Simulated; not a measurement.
Crystal: TlI.

```
Tl I
1.0
     4.19800    0.00000    0.00000
     0.00000    4.19800    0.00000
     0.00000    0.00000    4.19800
Tl I
1 1
Direct
  0.00000 0.00000 0.00000
  0.50000 0.50000 0.50000
```

- Program: an electronic-structure code
- Task: relaxation of cell and atoms
- Functional: PBE
- Potentials or basis: built-in PAW
- Cutoff: 420 eV (not typed: the program's choice for these potentials)
- k mesh: 6 × 6 × 6
- Occupations: fermi-dirac, width 0.05 eV
- Spin: no spin polarisation

At the start: volume 36.99 Å³/atom.

Question: Where does the relaxation end?

Answer: It ends after 5 steps and the volume is 39.37 Å³/atom (+6.4 %); space group Pm-3m (No. 221, to 0.05 Å).

The path:
| step | energy change (eV) | largest force (eV/Å) | volume (Å³) |
| --- | --- | --- | --- |
| 1 | 0.0000 | 0.0000 | 73.98 |
| 2 | -0.0125 | 0.0000 | 76.33 |
| 3 | -0.0162 | 0.0000 | 78.46 |
| 4 | -0.0162 | 0.0000 | 78.74 |
| 5 | -0.0168 | 0.0000 | 78.74 |

Final structure:
```
CELL_PARAMETERS angstrom
4.28610 0.00000 0.00000
0.00000 4.28610 0.00000
0.00000 0.00000 4.28610
ATOMIC_POSITIONS crystal
Tl 0.00000 0.00000 0.00000
I 0.50000 0.50000 0.50000
```

Caveat: the plane-wave basis is chosen anew once the cell has moved, so the energies of steps on either side of that aren't comparable.

Run time: the PBE cell relaxation behind this (2 atoms in its input) took 3.1 s (wall time) on 2 threads of Intel Xeon 6975P-C (Granite Rapids), with a peak memory of 0.41 GiB. Launch command: `dft run input.yaml --threads 2 --pin off --max-ram 5632MiB --backend cpu --events-out ev --progress --plain --runs-dir out`. The host was shared, and the program was a development build.
